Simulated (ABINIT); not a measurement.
Runs of ABINIT 10.8.3 (patched build) on Li. It takes space group Im-3m (No. 229, cubic). The conventional cell has a = 3.509 Å, b = 3.509 Å, c = 3.509 Å, α = 90.00°, β = 90.00°, γ = 90.00°. Around Li (site symmetry m-3m) lie 8 Li at 3.04 Å. 

```tsv
task	level	potentials or basis	cell	k mesh	cutoff (eV)	smearing	cutoff smearing ecutsm (Ha)	stop of the response cycle (tolvrs)	acoustic sum rule (asr)	ions in elastic constants	electron-positron correlation	gap on the mesh (eV)	pressure (GPa)	relaxed volume (Å³/atom)
elastic constants	PBE	PseudoDojo NC SR PBE v0.4 stringent	cell relaxed at zero pressure by an earlier run	16 × 16 × 16	1306	methfessel-paxton 0.2 eV	0.5	1e-08	2	relaxed	-	none	0.0	-
single point	PBE	PseudoDojo NC SR PBE v0.4 stringent	cell relaxed	8 × 8 × 8	1306	fermi-dirac 0.05 eV	-	-	-	-	-	none	0.0	-
positron lifetime	PBEsol	JTH PAW PBE v2.0	cell relaxed at zero pressure by an earlier run	8 × 8 × 8	408	fermi-dirac 0.136 eV	0.5	-	-	-	Boronski-Nieminen GGA	none	0.0	-
relaxation of cell and atoms	PBEsol	JTH PAW PBE v2.0	relaxed	8 × 8 × 8	408	fermi-dirac 0.05 eV	0.5	-	-	-	-	none	0.0	20.35
positron lifetime	LDA	JTH PAW LDA v2.0	as given	8 × 8 × 8	354	gaussian 0.136 eV	-	-	-	-	Boronski-Nieminen GGA	none	(a)	-
relaxation of cell and atoms	PBE	PseudoDojo NC SR PBE v0.4 stringent	relaxed	8 × 8 × 8	1306	fermi-dirac 0.05 eV	0.5	-	-	-	-	none	0.0	20.34
```

Alike in all rows: no spin polarisation.

Problem. Fill in the values left out.

Solution. (a) -1.9.

Caveats: the PAW basis is incomplete for the positron (some runs); the PAW data sets were made with another functional, which shifts forces and pressure a little (some runs); the mesh is coarse for a metal's response (some runs).

A gap of «none» marks a metal or a gap under the smearing width.

Cost: 6 timed runs behind this took 1.8 s to 2.4 min of wall time each (median 5.6 s), on 1 to 4 threads or MPI ranks of various AMD EPYC and Intel Xeon processors. Among them: PBE single point, 1.8 s on 4 MPI ranks; PBE cell relaxation, 7 s on 4 MPI ranks; PBEsol cell relaxation, 18 s on one thread; PBE elastic-constant run, 2.4 min on 4 MPI ranks. Each time covers all that its run computed. The hosts were shared with other jobs, which can slow a run.
